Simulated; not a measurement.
# NaBi: biaxial strain in the a-b plane

One table from this session's results is given with a row withheld; the runs are named, their logs left out.

Program: an electronic-structure code. Level of theory: DFT PBEsol, scalar-relativistic, plane waves, PAW. These are calculated values, not measurements.

2 further runs of the same task are left out: 2 set aside as unsound or not needed.

## Starting point

The structure is tetragonal, space group P4/mmm (No. 123). The conventional cell has a = 3.364 Å, b = 3.364 Å, c = 4.897 Å, α = 90.00°, β = 90.00°, γ = 90.00°. Na (site symmetry 4/mmm) is surrounded by 4 Na at 3.36 Å and 8 Bi at 3.41 Å. Bi (site symmetry 4/mmm) has 4 Bi at 3.36 Å and 8 Na at 3.41 Å as nearest neighbours.

Coordinates:

```
CELL_PARAMETERS angstrom
3.36426 0.00000 0.00000
0.00000 3.36426 0.00000
0.00000 0.00000 4.89666
ATOMIC_POSITIONS crystal
Na 0.50000 0.50000 0.50000
Bi 0.00000 0.00000 0.00000
```

It goes back to an entry of the Materials Project, which need not be the stable form.

It is the result of an earlier relaxation at this level (volume 27.71 Å³/atom; gap on the mesh: none (metal)).

The unstrained cell comes from an earlier run at this level (2 atoms, E(σ→0) -13718.5160 eV, gap none (metal)).

Set-up of the first run:

input.yaml reads:

```yaml
crystal:
  lattice:
    - [3.3137963225, 0.0, 0.0]
    - [0.0, 3.3137963225, 0.0]
    - [0.0, 0.0, 4.9407287743]
  atoms:
    - { symbol: Na, position: [0.5, 0.5, 0.5] }
    - { symbol: Bi, position: [0.0, 0.0, 0.0] }
basis:
  ecutwfc: 420
kpoints:
  mp_grid: { grid: [12, 12, 10] }
hamiltonian:
  xc: pbesol
scf:
  occupations: { method: gaussian, width: 0.1 }
output:
  forces: true
  stress: true
  eigenvalues: true
relax:
  adjacent_minimum: "off"
  f_tol: 0.008
  max_steps: 40
  cell: { stress_tol: 0.05, fix: [a, b, gamma] }
```

Steps of the session up to this table: Strain -1.5 %; Strain +1.5 %; At -3.0 %; The cell strained by +3.0 %; The cell strained by -4.5 %; Strain +4.5 %.

One table of the session follows, with a row left open; its other results are not shown here.

Lengths are those of the vectors of the cell that was run; stresses in GPa:

```
strain (%)  ΔE (meV/atom)  a (Å)  b (Å)  c (Å)
      -4.5           37.3  3.213  3.213  5.029
      -3.0              ?      ?      ?      ?
      -1.5            3.7  3.314  3.314  4.934
      +0.0            0.0  3.364  3.364  4.897
      +1.5            3.2  3.415  3.415  4.853
      +3.0           11.6  3.465  3.465  4.803
      +4.5           23.7  3.516  3.516  4.733
```

Q: Estimate the row for strain (%) = -3.0 from the others.

Worked estimate for «ΔE (meV/atom)». A straight line through the neighbours (-4.5, 37.3) and (-1.5, 3.7) gives 37.3 + (3.7 − 37.3) × (-3.0 + 4.5) / (-1.5 + 4.5) = 20.5; a parabola fitted to 3 rows on both sides gives 16.1.

The run gave: ΔE (meV/atom): 16.2; a (Å): 3.263; b (Å): 3.263; c (Å): 4.971. In «ΔE (meV/atom)» the line misses by +4.3 and the parabola by -0.1.

ΔE is over the unstrained cell. Stress in GPa, positive in compression, on the Cartesian axes of the input. 

Wall times with 2 atoms in the input: PBEsol single point, 4.5 s; PBEsol cell relaxation (7 runs), 17 to 38 s each. They ran on one thread of Intel Xeon 6975P-C (Granite Rapids), where recorded. Each time covers all that its run computed. Some hosts were shared, and the program was a development build.
